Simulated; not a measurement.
# MnSe (Fm-3m): a series of runs, part 2 of 2

Earlier steps stand in the parts before.

## Step 3: Single point, LDA, collinear spin, ferromagnetic start, 19.22 Å³/atom (volume scaled by 0.94)

input.yaml

```yaml
crystal:
  lattice:
    - [0.0, 2.6784741167, 2.6784741167]
    - [2.6784741167, 0.0, 2.6784741167]
    - [2.6784741167, 2.6784741167, 0.0]
  atoms:
    - { symbol: Se, position: [0.5, 0.5, 0.5] }
    - { symbol: Mn, position: [0.0, 0.0, 0.0], spin: 4.0 }
hamiltonian:
  xc: lda
  pseudopotentials: { kind: paw }
magnetization:
  spin_polarized: true
kpoints:
  mp_grid: { grid: [8, 8, 8] }
scf:
  occupations: { method: fermi_dirac, width: 0.05 }
output:
  forces: true
  stress: true
  eigenvalues: true
```

Potentials or basis: built-in PAW.

On the command line:

```
$ dft run input.yaml --threads 2 --pin off --max-ram 5632MiB --backend cpu --events-out ev --progress --plain --runs-dir out
```

The program printed:

```text
Warning: RAYON_NUM_THREADS=2 ignored (pool sized by the plan → 2); use --threads N
Engine: dft, aarch64-unknown-linux-gnu
Pseudopotentials: kind: paw
Pseudopotential: Se, paw, valence charge 16, recommended cutoff 420 eV (normal), Se.paw
Pseudopotential: Mn, paw, valence charge 15, recommended cutoff 420 eV (normal), Mn.paw
Functional definition: SPW92
  exchange = slater_x
  correlation = pw_c
Crystal: 2 atoms, lattice volume = 38.432 Å³
Basis set: ecut = 420 eV, 749 PW (Γ)
Bands: 22, of which v1, the nominal top of the filled ones, is band 16 counted from 1 (15 counted from 0)
Symmetry: 48 space group operations
Space group: Fm-3m (ITA 225), of the structure as read, at distance tolerance 3.4e-5 Å
Magnetic group: BNS 225.116 (UNI 1618), of the structure as read, at distance tolerance 3.4e-5 Å
k-points: 29 of 512
Non-local potential: Se, projectors of the file, l = 0: 2, l = 1: 2, l = 2: 3, l = 3: 1
Non-local potential: Mn, projectors of the file, l = 0: 3, l = 1: 2, l = 2: 3, l = 3: 1
PAW form: soft (Blöchl's): semilocal exchange-correlation on the pseudo side does not see the compensation charge
PAW frozen core: Se, regenerated for the run's functional, and the local potential with it (the file was generated under x = pbe(κ = 0.804, μ = 0.2195149727645171), c = pbe(β = 0.06672455060314922))
PAW frozen core: Mn, regenerated for the run's functional, and the local potential with it (the file was generated under x = pbe(κ = 0.804, μ = 0.2195149727645171), c = pbe(β = 0.06672455060314922))
PAW one-centre angular grid: Se, 590 points (default); XC on 64 Gauss nodes
PAW one-centre angular grid: Mn, 590 points (default); XC on 64 Gauss nodes
Initial density: superposition of atomic densities (chi_scale 0.1, normalization cell, long waves kept (reshape's long-wave potential 0.00 eV rms))
Starting moments: Σ|m| = 4 μB on 1 of 2 sites
Initial wavefunctions: pseudopotential atomic-orbital guess
Functional: x = slater, c = lda
SCF iter   1: F=—  HF=-9224.973343 eV  |F-HF|=—  |Δ(HF+E_count)|=         —  Δρ=8.45e-2 (↑8.45e-2 ↓6.65e-2)  dr2=9.75e0  dr2_m=4.47e-2  M=3.837 μB ∫|m|=3.853 μB  β_m=0.30  ethr=3.10e-3  ⟨swp⟩=5.3  Hψ=5277  notcnv=0
Mixer restart at iter 1: flushing history
[... 10 lines left out ...]
SCF iter  10: F=—  HF=-9224.570011 eV  |F-HF|=—  |Δ(HF+E_count)|=   3.43e-8  Δρ=6.99e-6 (↑2.09e-6 ↓6.99e-6)  dr2=2.81e-8  dr2_m=4.16e-9  M=4.546 μB ∫|m|=4.551 μB  β_m=0.98  ethr=1.65e-9  ⟨swp⟩=1.5  Hψ=1445  notcnv=0  defer=25
SCF iter  11: F=-9224.570011 eV  HF=-9224.570011 eV  |F-HF|=7.82e-11  |Δ(HF+E_count)|=   2.71e-9  Δρ=7.28e-7 (↑4.87e-7 ↓7.28e-7)  dr2=2.79e-10  dr2_m=5.62e-11  M=4.546 μB ∫|m|=4.551 μB  ethr=9.07e-11  ⟨swp⟩=4.2  Hψ=4348  notcnv=0
SCF 1 converged in 11 iterations: F = -9224.570011 eV  dr2 = 2.79e-10
SCF converged after 11 iterations
Magnetization: 4.5461 μB (17.7730 up, 13.2270 down)
Absolute magnetization: 4.5463 μB (∫|ρ↑−ρ↓|, with the PAW one-centre terms)
Spin contamination: 0.0372 ħ² per cell (⟨S²⟩ above its minimum at these occupations)
Per-site moments (μB) at R_I (Å): [(0.11486781508572344, 1.10487057313875), (4.086172110629043, 1.10487057313875)]
Free energy (F): -9224.570011 eV
Harris-Foulkes:  -9224.570011 eV  (|F-HF|=7.82e-11)
Internal energy: -9224.560745 eV  (E = F + TS)
E sigma→0 (E₀):  -9224.565378 eV
Entropy (-TS):   -0.009266 eV (-4.633 meV/atom)
Fermi energy:    11.427052 eV
--- Per-component energies (eV) ---
  E_band       = -636.179124
  E_kinetic    = 419.974344
  E_local      = -4326.845824  (includes V_loc(G=0)·N_el)
  E_nonlocal   = -333.280479
  E_hartree    = 1969.760142
  E_xc         = -213.933472
  E_vxc        = -240.488444  (∫ρ·V_xc dr)
  E_paw        = -3075.836492  (= ΣΔE_a)
  E_vpaw       = -95.057554  (= ΣTr[D̂ρ^β])
  E_aug_tail   = -0.000583  (compensation charges beyond the density's cutoff)
  E_ewald      = -3666.999697
  E_core_change = 2.601315  (= ΣΔE_core)
  E_smearing   = -0.009266  (= −TS)
  E_closure    = -0.000000  (closes the sum)
  Σ components = -9224.570011   (vs F -9224.570011, Δ=0.00e0)
--- Forces (eV/Å), atoms counted from 1 ---
  atom   1  Se     0.00000000     0.00000000    -0.00000000
  atom   2  Mn    -0.00000000    -0.00000000     0.00000000
  max |Σ_I F_I| component: 1.24e-29 eV/Å
--- Stress (GPa, compression-positive) ---
       -6.495748      -0.000000      -0.000000
        0.000000      -6.495748      -0.000000
        0.000000      -0.000000      -6.495748
  P = ⅓ Tr σ = -6.4957 GPa (-64.957 kbar)
--- Band table (eV; the first three rows and the last of 58) ---
  k-point 0 ↑: bands = ["-69.5555", "-38.6634", "-38.6634", "-38.6634", "-36.7181", "-36.7181", "-36.7107", "-36.7107", "-36.7107", "-3.3476", "8.2600", "8.2600", "8.2600", "8.3332", "8.3332", "10.0094", "10.0094", "10.0094", "12.7952", "19.9969", "19.9969", "19.9969"]
  k-point 1 ↑: bands = ["-69.5554", "-38.6643", "-38.6638", "-38.6638", "-36.7179", "-36.7179", "-36.7106", "-36.7106", "-36.7106", "-3.1986", "7.8664", "7.9506", "7.9506", "8.3338", "8.3338", "9.2085", "10.4514", "10.4514", "13.9132", "18.7203", "19.7467", "19.7467"]
  k-point 2 ↑: bands = ["-69.5553", "-38.6665", "-38.6646", "-38.6646", "-36.7173", "-36.7173", "-36.7105", "-36.7104", "-36.7104", "-2.7970", "6.3996", "7.3757", "7.3757", "8.4896", "8.4896", "8.9295", "11.2207", "11.2207", "14.7972", "18.3221", "18.3221", "18.4209"]
  k-point 28 ↓: bands = ["-65.2981", "-36.6919", "-36.6913", "-36.6859", "-36.6859", "-36.6853", "-34.5204", "-34.5204", "-34.5172", "-1.6154", "6.8411", "6.8411", "7.4184", "12.1774", "12.1774", "12.3102", "12.5823", "12.6345", "16.9533", "18.5613", "19.4588", "19.4588"]
```

Wall time 2 s (2 threads of Arm Neoverse V2, shared host); peak memory 0.33 GiB.

Results:

```yaml
Free_energy: -9224.5700 eV
Pressure: -6.5 GPa
Band_gap_on_the_k_mesh: none (metal or under the smearing width)
Net_moment: 4.55 μB per cell
Absolute_moment: 4.55 μB per cell
Site_moments: Se +0.11; Mn +4.09 μB
```

Caveat: a cell with one magnetic atom can't hold antiferromagnetic order, which such compounds often take; semilocal functionals often make such compounds metallic where correlation or magnetic order opens a gap, which also shifts bond lengths; the PAW data sets come from PBE, with cores solved anew for the run's functional, which leaves a small shift of forces and pressure.

## Step 4: Single point, LDA, collinear spin, ferromagnetic start, 19.62 Å³/atom (volume scaled by 0.96)

Edit input.yaml of step 3 so:

```diff
@@ -2,5 +2,5 @@
   lattice:
-    - [0.0, 2.6784741167, 2.6784741167]
-    - [2.6784741167, 0.0, 2.6784741167]
-    - [2.6784741167, 2.6784741167, 0.0]
+    - [0.0, 2.697337232, 2.697337232]
+    - [2.697337232, 0.0, 2.697337232]
+    - [2.697337232, 2.697337232, 0.0]
   atoms:
```

On the command line:

```
$ dft run input.yaml --threads 2 --pin off --max-ram 5632MiB --backend cpu --events-out ev --progress --plain --runs-dir out
```

Run time: 2.1 s. Hardware: 2 threads of Arm Neoverse V2, shared host; peak memory 0.32 GiB.

The run converged. Its results:

| Property | Result |
| --- | --- |
| Free energy | -9224.5344 eV |
| Pressure | -7.4 GPa |
| Band gap on the k mesh | none (metal or under the smearing width) |
| Net moment | 4.59 μB per cell |
| Absolute moment | 4.59 μB per cell |
| Site moments | Se +0.12; Mn +4.13 μB |

Caveat: a cell with one magnetic atom can't hold antiferromagnetic order, which such compounds often take; semilocal functionals often make such compounds metallic where correlation or magnetic order opens a gap, which also shifts bond lengths; the PAW data sets come from PBE, with cores solved anew for the run's functional, which leaves a small shift of forces and pressure.

## Step 5: Single point, LDA, collinear spin, ferromagnetic start, 20.03 Å³/atom (volume scaled by 0.98)

Edit input.yaml of step 4 so:

```diff
@@ -2,5 +2,5 @@
   lattice:
-    - [0.0, 2.697337232, 2.697337232]
-    - [2.697337232, 0.0, 2.697337232]
-    - [2.697337232, 2.697337232, 0.0]
+    - [0.0, 2.7159401456, 2.7159401456]
+    - [2.7159401456, 0.0, 2.7159401456]
+    - [2.7159401456, 2.7159401456, 0.0]
   atoms:
```

On the command line:

```
$ dft run input.yaml --threads 2 --pin off --max-ram 5632MiB --backend cpu --events-out ev --progress --plain --runs-dir out
```

Wall time 2.1 s (2 threads of Arm Neoverse V2, shared host); peak memory 0.33 GiB.

Results (log left out):

* Free energy: -9224.4942 eV
* Pressure: -8.3 GPa
* Band gap on the k mesh: none (metal or under the smearing width)
* Net moment: 4.63 μB per cell
* Absolute moment: 4.63 μB per cell
* Site moments: Se +0.12; Mn +4.17 μB

Caveat: a cell with one magnetic atom can't hold antiferromagnetic order, which such compounds often take; semilocal functionals often make such compounds metallic where correlation or magnetic order opens a gap, which also shifts bond lengths; the PAW data sets come from PBE, with cores solved anew for the run's functional, which leaves a small shift of forces and pressure.

## Step 6: Single point, LDA, collinear spin, ferromagnetic start, 20.44 Å³/atom

Edit input.yaml of step 5 so:

```diff
@@ -2,5 +2,5 @@
   lattice:
-    - [0.0, 2.7159401456, 2.7159401456]
-    - [2.7159401456, 0.0, 2.7159401456]
-    - [2.7159401456, 2.7159401456, 0.0]
+    - [0.0, 2.7342916492, 2.7342916492]
+    - [2.7342916492, 0.0, 2.7342916492]
+    - [2.7342916492, 2.7342916492, 0.0]
   atoms:
@@ -21 +21,5 @@
   eigenvalues: true
+  write_density: true
+  write_potential: true
+  elf: true
+  volumetric_format: npy
```

Potentials or basis: built-in PAW.

On the command line:

```
$ dft run input.yaml --threads 2 --pin off --max-ram 5632MiB --backend cpu --events-out ev --progress --plain --runs-dir out
```

Wall time 2.8 s (2 threads of Arm Neoverse V2, shared host); peak memory 0.33 GiB.

The run converged. Its results:

```
Free energy            : -9224.4495 eV
Pressure               : -9.2 GPa
Band gap on the k mesh : none (metal or under the smearing width)
Net moment             : 4.66 μB per cell
Absolute moment        : 4.66 μB per cell
Site moments           : Se +0.12; Mn +4.20 μB
```

Caveat: a cell with one magnetic atom can't hold antiferromagnetic order, which such compounds often take; semilocal functionals often make such compounds metallic where correlation or magnetic order opens a gap, which also shifts bond lengths; the PAW data sets come from PBE, with cores solved anew for the run's functional, which leaves a small shift of forces and pressure.

## Step 7: Single point, LDA, collinear spin, ferromagnetic start, 20.85 Å³/atom (volume scaled by 1.02)

input.yaml

```yaml
crystal:
  lattice:
    - [0.0, 2.7524000686, 2.7524000686]
    - [2.7524000686, 0.0, 2.7524000686]
    - [2.7524000686, 2.7524000686, 0.0]
  atoms:
    - { symbol: Se, position: [0.5, 0.5, 0.5] }
    - { symbol: Mn, position: [0.0, 0.0, 0.0], spin: 4.0 }
hamiltonian:
  xc: lda
  pseudopotentials: { kind: paw }
magnetization:
  spin_polarized: true
kpoints:
  mp_grid: { grid: [8, 8, 8] }
scf:
  occupations: { method: fermi_dirac, width: 0.05 }
output:
  forces: true
  stress: true
  eigenvalues: true
```

On the command line:

```
$ dft run input.yaml --threads 2 --pin off --max-ram 5632MiB --backend cpu --events-out ev --progress --plain --runs-dir out
```

Wall time 2.3 s (2 threads of Arm Neoverse V2, shared host); peak memory 0.33 GiB.

The run converged. Its results:

```yaml
Free_energy: -9224.4006 eV
Pressure: -10.0 GPa
Band_gap_on_the_k_mesh: none (metal or under the smearing width)
Net_moment: 4.67 μB per cell
Absolute_moment: 4.67 μB per cell
Site_moments: Se +0.11; Mn +4.23 μB
```

Caveat: a cell with one magnetic atom can't hold antiferromagnetic order, which such compounds often take; semilocal functionals often make such compounds metallic where correlation or magnetic order opens a gap, which also shifts bond lengths; the PAW data sets come from PBE, with cores solved anew for the run's functional, which leaves a small shift of forces and pressure.

## Step 8: Single point, LDA, collinear spin, ferromagnetic start, 21.26 Å³/atom (volume scaled by 1.04)

Edit input.yaml of step 7 so:

```diff
@@ -2,5 +2,5 @@
   lattice:
-    - [0.0, 2.7524000686, 2.7524000686]
-    - [2.7524000686, 0.0, 2.7524000686]
-    - [2.7524000686, 2.7524000686, 0.0]
+    - [0.0, 2.7702732972, 2.7702732972]
+    - [2.7702732972, 0.0, 2.7702732972]
+    - [2.7702732972, 2.7702732972, 0.0]
   atoms:
@@ -21 +21,5 @@
   eigenvalues: true
+  write_density: true
+  write_potential: true
+  elf: true
+  volumetric_format: npy
```

On the command line:

```
$ dft run input.yaml --threads 2 --pin off --max-ram 5632MiB --backend cpu --events-out ev --progress --plain --runs-dir out
```

It took 2.7 s on 2 threads of Arm Neoverse V2, shared host; peak memory 0.34 GiB.

It converged, with:

```yaml
Free_energy: -9224.3479 eV
Pressure: -10.7 GPa
Band_gap_on_the_k_mesh: none (metal or under the smearing width)
Net_moment: 4.69 μB per cell
Absolute_moment: 4.69 μB per cell
Site_moments: Se +0.11; Mn +4.25 μB
```

Caveat: a cell with one magnetic atom can't hold antiferromagnetic order, which such compounds often take; semilocal functionals often make such compounds metallic where correlation or magnetic order opens a gap, which also shifts bond lengths; the PAW data sets come from PBE, with cores solved anew for the run's functional, which leaves a small shift of forces and pressure.

## Step 9: Single point, LDA, collinear spin, ferromagnetic start, 21.67 Å³/atom (volume scaled by 1.06)

Edit input.yaml of step 8 so:

```diff
@@ -2,5 +2,5 @@
   lattice:
-    - [0.0, 2.7702732972, 2.7702732972]
-    - [2.7702732972, 0.0, 2.7702732972]
-    - [2.7702732972, 2.7702732972, 0.0]
+    - [0.0, 2.7879188258, 2.7879188258]
+    - [2.7879188258, 0.0, 2.7879188258]
+    - [2.7879188258, 2.7879188258, 0.0]
   atoms:
```

Potentials or basis: built-in PAW.

On the command line:

```
$ dft run input.yaml --threads 2 --pin off --max-ram 5632MiB --backend cpu --events-out ev --progress --plain --runs-dir out
```

Wall time 3 s (2 threads of Arm Neoverse V2, shared host); peak memory 0.34 GiB.

It converged, with:

| Item | Value |
| --- | --- |
| Free energy | -9224.2920 eV |
| Pressure | -11.2 GPa |
| Band gap on the k mesh | none (metal or under the smearing width) |
| Net moment | 4.72 μB per cell |
| Absolute moment | 4.72 μB per cell |
| Site moments | Se +0.11; Mn +4.29 μB |

Caveat: a cell with one magnetic atom can't hold antiferromagnetic order, which such compounds often take; semilocal functionals often make such compounds metallic where correlation or magnetic order opens a gap, which also shifts bond lengths; the PAW data sets come from PBE, with cores solved anew for the run's functional, which leaves a small shift of forces and pressure.

## Step 10: Equation of state, LDA, collinear spin, ferromagnetic start

No new run: the results of the series are fitted here.

What came out:

| Property | Result |
| --- | --- |
| Equilibrium volume | outside the volumes run |

Energy against volume, from the lowest point:
| volume (Å³/atom) | energy (meV/atom) |
| --- | --- |
| 19.216 | 0.00 |
| 19.625 | 17.79 |
| 20.034 | 37.92 |
| 20.443 | 60.23 |
| 20.851 | 84.68 |
| 21.260 | 111.08 |
| 21.669 | 139.01 |
